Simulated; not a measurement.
# NdI2 (I4/mmm): single point with PBE

Aim: the single point of NdI2 with PBE.

Program: an electronic-structure code. These are calculated values, not measurements. Logs are shortened: lines on timing, memory, paths and dates and some standing lists are left out, and cuts for length are marked.

**1. The crystal as given**

It takes space group I4/mmm (No. 139, tetragonal). Conventional cell: a = 3.885 Å, b = 3.885 Å, c = 14.573 Å, α = 90.00°, β = 90.00°, γ = 90.00°. Around Nd (site symmetry 4/mmm) lie 8 I at 3.33 Å. I (site symmetry 4mm) has 4 Nd at 3.33 Å and 1 I at 3.78 Å as nearest neighbours.

The cell comes from a database or a generator and needn't be the stable form of this composition.

**2. Single point, PBE, collinear spin, ferromagnetic start**

Contents of input.yaml:

```yaml
crystal:
  lattice:
    - [-1.942339976, 1.942339976, 7.286382463]
    - [1.942339976, -1.942339976, 7.286382463]
    - [1.942339976, 1.942339976, -7.286382463]
  atoms:
    - { symbol: Nd, position: [0.0, 0.0, 0.0], spin: 4.5 }
    - { symbol: I, position: [0.37042194, 0.37042194, 0.0] }
    - { symbol: I, position: [0.62957806, 0.62957806, 0.0] }
hamiltonian:
  xc: pbe
  pseudopotentials: { kind: paw }
magnetization:
  spin_polarized: true
kpoints:
  mp_grid: { grid: [10, 10, 10] }
scf:
  occupations: { method: fermi_dirac, width: 0.05 }
output:
  forces: true
  stress: true
  eigenvalues: true
```

Potentials or basis: built-in PAW.

On the command line:

```sh
$ dft run input.yaml --threads 2 --pin off --max-ram 5120MiB --backend cpu --events-out ev --progress --plain --runs-dir out
```

What it wrote:

```text
Warning: where this run starts from atoms, the 4f shell of Nd (site 0, from 0) starts with a moment of 3.13 μB, by Hund's first rule and in the place of the 4.50 μB that the deck gives it, the electrons of either spin spread evenly over its orbitals. The first iterations hold it so, then one of them chooses the order of the orbitals in the run's own bands; that SCF has its whole band count from the start. To start from spheres of the given moment, with no order chosen, type scf.initial_density.shell_occupations: []
Warning: RAYON_NUM_THREADS=2 ignored (pool sized by the plan → 2); use --threads N
basis.fft_grid_basis auto: the FFT boxes are laid along the combinations [[1, 0, 1], [0, 1, 1], [0, 0, 1]] of the cell's own vectors, 3.885, 3.885 and 7.787 Å long. The dense box has 27×27×54 points. Along the cell's own vectors, as sized, it would have 54×54×54, 4.00 times as many. Of the 16 symmetry operations that the crystal satisfies within crystal.symmetry.tolerance (time reversal apart; of a slab, those that keep its plane) the dense box along the cell's own vectors carries 16, and the one as laid loses 12 of those. basis.fft_grid_basis: typed keeps the cell's own vectors: state it where this run's energies or levels are differenced outside the engine with another run's, or held beside a run that keeps those vectors.
band count auto-derived: 33 (N_el = 48.0; filled up to band 24; 32 by the electrons, moments and atoms)
Engine: dft, aarch64-unknown-linux-gnu
Pseudopotentials: kind: paw
Pseudopotential: Nd, paw, valence charge 14, recommended cutoff 420 eV (normal), Nd.paw
Pseudopotential: I, paw, valence charge 17, recommended cutoff 420 eV (normal), I.paw
Functional definition: PBE
  parameter kappa = 0.804
  parameter beta = 0.06672455060314922
  exchange = pbe_x(kappa = kappa, mu = beta*pi^2/3)
  correlation = pbe_c(beta = beta)
Crystal: 3 atoms, lattice volume = 109.957 Å³
Basis set: ecut = 420 eV, 2141 PW (Γ), FFT grids on a1+a3, a2+a3, a3, exchange–correlation on 54×54×108 points (8 copies of the dense FFT grid, shifted against one another)
Bands: 33, of which v1, the nominal top of the filled ones, is band 24 counted from 1 (23 counted from 0)
Symmetry: 16 space group operations
Space group: I4/mmm (ITA 139), of the structure as read, at distance tolerance 4.8e-5 Å
Magnetic group: BNS 139.531 (UNI 1191), of the structure as read, at distance tolerance 4.8e-5 Å
k-points: 102 of 1000
Non-local potential: Nd, projectors of the file, l = 0: 3, l = 1: 2, l = 2: 2, l = 3: 3
Non-local potential: I, projectors of the file, l = 0: 2, l = 1: 2, l = 2: 2, l = 3: 2
PAW form: soft (Blöchl's): semilocal exchange-correlation on the pseudo side does not see the compensation charge
PAW one-centre angular grid: Nd, 590 points (default); XC on 64 Gauss nodes
PAW one-centre angular grid: I, 590 points (default); XC on 64 Gauss nodes
Initial density: superposition of atomic densities (chi_scale 0.1, normalization cell, long waves kept (reshape's long-wave potential 0.12 eV rms))
Initial wavefunctions: pseudopotential atomic-orbital guess
Functional: x = pbe(κ = 0.804, μ = 0.2195149727645171), c = pbe(β = 0.06672455060314922)
SCF iter   1: F=—  HF=-22408.065951 eV  |F-HF|=—  |Δ(HF+E_count)|=         —  Δρ=8.37e-2 (↑8.37e-2 ↓5.58e-2)  dr2=7.80e1  dr2_m=1.71e0  M=3.581 μB ∫|m|=3.993 μB  β_m=0.30  ethr=3.10e-3  ⟨swp⟩=6.1  Hψ=28939  notcnv=0  defer=3
preconditioner: auto → Kerker (q_TF=auto, 2.376 Å⁻¹)  [metal: Δε(μ)=0.005 eV  Ē_g=6.225 eV  σ=0.050 eV  W_gap=0.02  n_scr=24 (ndim 8)  ℏωp=15.8 eV  f_vac=0.056  D(μ)=3.45/eV (n_scr^D=24)]
spin=Collinear: Kerker preconditioning applied to the charge; magnetization (m = ρ↑ − ρ↓) channel mixes plain (no charge-response kernel on spin).
SCF iter   2: F=—  HF=-22374.094977 eV  |F-HF|=—  |Δ(HF+E_count)|=    3.40e1  Δρ=4.48e-2 (↑4.48e-2 ↓2.95e-2)  dr2=2.28e1  dr2_m=6.13e-1  M=3.428 μB ∫|m|=4.008 μB  β_m=0.43  ethr=3.10e-3  ⟨swp⟩=3.7  Hψ=14347  notcnv=0  defer=451
SCF iter   3: F=—  HF=-22363.079152 eV  |F-HF|=—  |Δ(HF+E_count)|=    1.10e1  Δρ=2.13e-2 (↑2.13e-2 ↓1.07e-2)  dr2=5.29e0  dr2_m=1.24e-1  M=3.799 μB ∫|m|=4.050 μB  β_m=0.50  ethr=3.10e-3  ⟨swp⟩=5.0  Hψ=14741  notcnv=0  defer=48
SCF iter   4: F=—  HF=-22360.865505 eV  |F-HF|=—  |Δ(HF+E_count)|=    2.21e0  Δρ=6.15e-3 (↑5.93e-3 ↓6.15e-3)  dr2=7.32e-1  dr2_m=4.92e-3  M=3.971 μB ∫|m|=4.150 μB  β_m=0.71  ethr=3.10e-3  ⟨swp⟩=3.8  Hψ=13859  notcnv=0  defer=259
SCF iter   5: F=—  HF=-22360.712212 eV  |F-HF|=—  |Δ(HF+E_count)|=   1.53e-1  Δρ=3.37e-3 (↑3.37e-3 ↓2.96e-3)  dr2=1.55e-1  dr2_m=1.44e-3  M=3.996 μB ∫|m|=4.169 μB  β_m=0.85  ethr=1.53e-3  ⟨swp⟩=3.5  Hψ=10756  notcnv=0  defer=260
SCF iter   6: F=—  HF=-22360.715060 eV  |F-HF|=—  |Δ(HF+E_count)|=   2.85e-3  Δρ=1.96e-3 (↑1.96e-3 ↓1.21e-3)  dr2=1.67e-2  dr2_m=3.83e-4  M=3.995 μB ∫|m|=4.159 μB  β_m=0.93  ethr=3.23e-4  ⟨swp⟩=3.5  Hψ=11343  notcnv=0  defer=261
[... 34 lines left out ...]
Mixer restart at iter 10: flushing history
SCF iter  11: F=—  HF=-22361.096402 eV  |F-HF|=—  |Δ(HF+E_count)|=   7.33e-3  Δρ=1.83e-3 (↑1.83e-3 ↓3.18e-4)  dr2=3.38e-3  dr2_m=8.53e-4  M=3.983 μB ∫|m|=4.117 μB  β_m=0.76  ethr=6.17e-6  ⟨swp⟩=4.5  Hψ=40056  notcnv=0  defer=690
SCF iter  12: F=—  HF=-22361.090719 eV  |F-HF|=—  |Δ(HF+E_count)|=   5.68e-3  Δρ=6.61e-4 (↑6.61e-4 ↓5.44e-5)  dr2=4.59e-4  dr2_m=1.05e-4  M=3.981 μB ∫|m|=4.111 μB  β_m=0.88  ethr=6.17e-6  ⟨swp⟩=3.1  Hψ=36132  notcnv=0  defer=687
SCF iter  13: F=—  HF=-22361.091970 eV  |F-HF|=—  |Δ(HF+E_count)|=   1.25e-3  Δρ=2.63e-4 (↑2.63e-4 ↓7.29e-5)  dr2=1.44e-4  dr2_m=1.18e-5  M=3.980 μB ∫|m|=4.110 μB  β_m=0.94  ethr=9.56e-7  ⟨swp⟩=2.3  Hψ=30607  notcnv=0  defer=683
SCF iter  14: F=—  HF=-22361.092054 eV  |F-HF|=—  |Δ(HF+E_count)|=   8.37e-5  Δρ=9.59e-5 (↑9.59e-5 ↓2.48e-5)  dr2=9.03e-6  dr2_m=2.10e-6  M=3.980 μB ∫|m|=4.110 μB  β_m=0.97  ethr=3.00e-7  ⟨swp⟩=2.0  Hψ=26556  notcnv=0  defer=681
SCF iter  15: F=—  HF=-22361.092088 eV  |F-HF|=—  |Δ(HF+E_count)|=   3.39e-5  Δρ=6.38e-5 (↑6.38e-5 ↓9.61e-6)  dr2=7.72e-7  dr2_m=1.00e-6  M=3.980 μB ∫|m|=4.110 μB  β_m=0.99  ethr=1.88e-8  ⟨swp⟩=2.5  Hψ=27404  notcnv=0  defer=677
SCF iter  16: F=—  HF=-22361.092108 eV  |F-HF|=—  |Δ(HF+E_count)|=   2.07e-5  Δρ=5.62e-5 (↑5.62e-5 ↓4.79e-6)  dr2=5.87e-7  dr2_m=7.59e-7  M=3.980 μB ∫|m|=4.110 μB  β_m=0.64  ethr=1.61e-9  ⟨swp⟩=3.0  Hψ=33975  notcnv=0  defer=677
SCF iter  17: F=—  HF=-22361.092141 eV  |F-HF|=—  |Δ(HF+E_count)|=   3.23e-5  Δρ=4.74e-5 (↑4.74e-5 ↓6.64e-6)  dr2=6.59e-7  dr2_m=5.49e-7  M=3.980 μB ∫|m|=4.110 μB  β_m=0.77  ethr=1.22e-9  ⟨swp⟩=2.7  Hψ=33687  notcnv=0  defer=677
SCF iter  18: F=—  HF=-22361.092169 eV  |F-HF|=—  |Δ(HF+E_count)|=   2.87e-5  Δρ=3.51e-5 (↑3.51e-5 ↓5.68e-6)  dr2=4.15e-7  dr2_m=3.17e-7  M=3.980 μB ∫|m|=4.110 μB  β_m=0.73  ethr=1.22e-9  ⟨swp⟩=3.5  Hψ=35946  notcnv=0  defer=677
SCF iter  19: F=—  HF=-22361.092189 eV  |F-HF|=—  |Δ(HF+E_count)|=   1.92e-5  Δρ=1.96e-5 (↑1.96e-5 ↓6.02e-6)  dr2=2.61e-7  dr2_m=8.65e-8  M=3.980 μB ∫|m|=4.110 μB  β_m=1.00  ethr=8.64e-10  ⟨swp⟩=3.5  Hψ=32502  notcnv=0  defer=677
SCF iter  20: F=—  HF=-22361.092194 eV  |F-HF|=—  |Δ(HF+E_count)|=   5.42e-6  Δρ=1.27e-5 (↑1.27e-5 ↓3.10e-6)  dr2=9.79e-8  dr2_m=3.71e-8  M=3.980 μB ∫|m|=4.110 μB  β_m=1.00  ethr=5.44e-10  ⟨swp⟩=3.3  Hψ=29347  notcnv=0  defer=677
SCF iter  21: F=—  HF=-22361.092195 eV  |F-HF|=—  |Δ(HF+E_count)|=   7.41e-7  Δρ=1.41e-5 (↑1.41e-5 ↓1.32e-6)  dr2=1.54e-7  dr2_m=4.84e-8  M=3.980 μB ∫|m|=4.110 μB  β_m=1.00  ethr=2.04e-10  ⟨swp⟩=2.5  Hψ=28076  notcnv=0  defer=677
SCF iter  22: F=—  HF=-22361.092195 eV  |F-HF|=—  |Δ(HF+E_count)|=   7.22e-7  Δρ=9.65e-6 (↑9.65e-6 ↓1.23e-6)  dr2=5.04e-8  dr2_m=2.19e-8  M=3.980 μB ∫|m|=4.110 μB  β_m=1.00  ethr=2.04e-10  ⟨swp⟩=2.6  Hψ=28285  notcnv=0  defer=677
SCF iter  23: F=—  HF=-22361.092196 eV  |F-HF|=—  |Δ(HF+E_count)|=   6.89e-7  Δρ=6.60e-6 (↑6.60e-6 ↓1.96e-6)  dr2=1.75e-8  dr2_m=8.13e-9  M=3.980 μB ∫|m|=4.110 μB  β_m=1.00  ethr=1.05e-10  ⟨swp⟩=2.5  Hψ=27735  notcnv=0  defer=677
SCF iter  24: F=—  HF=-22361.092197 eV  |F-HF|=—  |Δ(HF+E_count)|=   3.97e-7  Δρ=6.32e-6 (↑6.32e-6 ↓7.51e-7)  dr2=4.39e-8  dr2_m=8.63e-9  M=3.980 μB ∫|m|=4.110 μB  β_m=1.00  ethr=3.64e-11  ⟨swp⟩=2.9  Hψ=29294  notcnv=0  defer=677
iter 25 met the thresholds in force, and the SCF goes on: an eigenvalue changes by 0.73 meV, over its tolerance of 0.50 meV (output.eigenvalues, Limitations)
SCF iter  25: F=-22361.092197 eV  HF=-22361.092197 eV  |F-HF|=1.13e-8  |Δ(HF+E_count)|=   1.02e-7  Δρ=4.35e-6 (↑4.35e-6 ↓2.91e-7)  dr2=1.58e-8  dr2_m=4.77e-9  M=3.980 μB ∫|m|=4.110 μB  β_m=1.00  ethr=3.64e-11  ⟨swp⟩=8.7  Hψ=90894  notcnv=0
iter 26 met the thresholds in force, and the SCF goes on: an eigenvalue changes by 0.82 meV, over its tolerance of 0.50 meV (output.eigenvalues, Limitations)
SCF iter  26: F=-22361.092197 eV  HF=-22361.092197 eV  |F-HF|=1.94e-8  |Δ(HF+E_count)|=   1.72e-8  Δρ=4.36e-6 (↑4.36e-6 ↓3.31e-7)  dr2=2.08e-8  dr2_m=4.53e-9  M=3.980 μB ∫|m|=4.110 μB  β_m=1.00  ethr=3.29e-11  ⟨swp⟩=1.9  Hψ=49043  notcnv=0
Mixer restart at iter 26: flushing history
SCF iter  27: F=-22361.092197 eV  HF=-22361.092197 eV  |F-HF|=6.94e-9  |Δ(HF+E_count)|=  6.58e-10  Δρ=1.99e-6 (↑1.99e-6 ↓2.63e-7)  dr2=6.49e-9  dr2_m=8.38e-10  M=3.980 μB ∫|m|=4.110 μB  ethr=3.29e-11  ⟨swp⟩=2.3  Hψ=47609  notcnv=0
SCF 2 converged in 27 iterations: F = -22361.092197 eV  dr2 = 6.49e-9
SCF converged after 27 iterations
an eigenvalue changed by more than its tolerance at an iteration that met the thresholds in force, so the SCF went on 2 times, its first undamped step at iteration 26: the last check found none over its tolerance
Magnetization: 3.9802 μB (25.9901 up, 22.0099 down)
Absolute magnetization: 4.1106 μB (∫|ρ↑−ρ↓|, with the PAW one-centre terms)
Spin contamination: 0.0100 ħ² per cell (⟨S²⟩ above its minimum at these occupations)
Per-site moments (μB) at R_I (Å): [(3.7148267304605143, 1.3749984534774293), (-0.024603839941402136, 1.3749984534774293), (-0.024603839941402063, 1.3749984534774293)]
Free energy (F): -22361.092197 eV
Harris-Foulkes:  -22361.092197 eV  (|F-HF|=6.94e-9)
Internal energy: -22361.057382 eV  (E = F + TS)
E sigma→0 (E₀):  -22361.074789 eV
Entropy (-TS):   -0.034815 eV (-11.605 meV/atom)
Fermi energy:    9.511825 eV
--- Per-component energies (eV) ---
  E_band       = -747.415652
  E_kinetic    = 730.741573
  E_local      = -4870.711931  (includes V_loc(G=0)·N_el)
  E_nonlocal   = -117.862244
  E_hartree    = 2437.783277
  E_xc         = -477.108244
  E_vxc        = -495.342236  (∫ρ·V_xc dr)
  E_paw        = -15444.560733  (= ΣΔE_a)
  E_vpaw       = -869.809504  (= ΣTr[D̂ρ^β])
  E_aug_tail   = -0.000007  (compensation charges beyond the density's cutoff)
  E_ewald      = -4619.339073
  E_smearing   = -0.034815  (= −TS)
  E_closure    = 0.000000  (closes the sum)
  Σ components = -22361.092197   (vs F -22361.092197, Δ=0.00e0)
--- Forces (eV/Å), atoms counted from 1 ---
  atom   1  Nd     0.00000000    -0.00000000    -0.00000000
  atom   2  I     -0.02316069     0.02316069    -0.09256278
  atom   3  I      0.02316069    -0.02316069     0.09256278
  max |Σ_I F_I| component: 1.39e-17 eV/Å
--- Stress (GPa, compression-positive) ---
        2.436417       0.057204       0.133246
        0.057204       2.436417      -0.133246
        0.133265      -0.133265       1.137134
  P = ⅓ Tr σ = 2.0033 GPa (20.033 kbar)
--- Band table (eV; the first three rows and the last of 564) ---
  k-point 0 ↑: bands = ["-36.4305", "-36.4304", "-36.4286", "-36.4286", "-36.4198", "-36.4195", "-36.4194", "-36.4191", "-36.4165", "-36.4147", "-28.1223", "-9.6220", "-9.3289", "-9.3271", "-4.7444", "-4.0318", "3.7908", "6.6275", "6.6280", "7.0112", "7.0212", "7.0449", "8.3488", "9.1818", "9.2180", "9.4339", "9.4574", "10.1541", "10.2375", "10.3652", "10.5761", "11.4434", "12.6978"]
  k-point 1 ↑: bands = ["-36.4306", "-36.4305", "-36.4283", "-36.4283", "-36.4199", "-36.4196", "-36.4194", "-36.4192", "-36.4164", "-36.4146", "-28.1175", "-9.6001", "-9.3864", "-9.3623", "-4.6217", "-4.0193", "3.9835", "6.2873", "6.4075", "6.5567", "6.6122", "6.9867", "8.7696", "9.1901", "9.2233", "9.4483", "9.5649", "10.1147", "10.2660", "10.3402", "10.7546", "12.0284", "12.5727"]
  k-point 2 ↑: bands = ["-36.4308", "-36.4308", "-36.4274", "-36.4274", "-36.4200", "-36.4196", "-36.4195", "-36.4193", "-36.4161", "-36.4143", "-28.1053", "-9.5479", "-9.5097", "-9.4525", "-4.3444", "-3.9623", "4.4279", "5.4490", "5.5830", "6.0138", "6.1926", "6.9250", "9.1050", "9.2078", "9.2225", "9.4388", "10.0904", "10.0950", "10.3155", "10.5237", "10.8933", "11.9841", "12.1123"]
  k-point 281 ↓: bands = ["-36.4360", "-36.4360", "-36.4342", "-36.4341", "-36.4255", "-36.4250", "-36.4250", "-36.4244", "-36.4226", "-36.4208", "-26.4445", "-8.3930", "-7.9833", "-7.9744", "-4.5864", "-4.1588", "4.7532", "5.7687", "6.8419", "6.8431", "6.8959", "6.8990", "9.4225", "10.8992", "11.3556", "11.6108", "11.6912", "12.0029", "12.2227", "12.4028", "12.4365", "13.3882", "13.4660"]
```

Wall time 4.4 min (2 threads of Arm Neoverse V2, shared host); peak memory 1.3 GiB.

Results:

* Free energy: -22361.0922 eV
* Pressure: 2.0 GPa
* Band gap on the k mesh: none (metal or under the smearing width)
* Net moment: 3.98 μB per cell
* Absolute moment: 4.11 μB per cell
* Site moments: Nd +3.71; I -0.02 μB

Caveat: the magnetic or orbital state may not be the lowest; spin-orbit coupling is left out, which moves the levels of the heavy elements; without U or exact exchange the f levels are misplaced, which can close gaps and shift moments and volumes. The state reached can hang on the start; a lower one may exist.
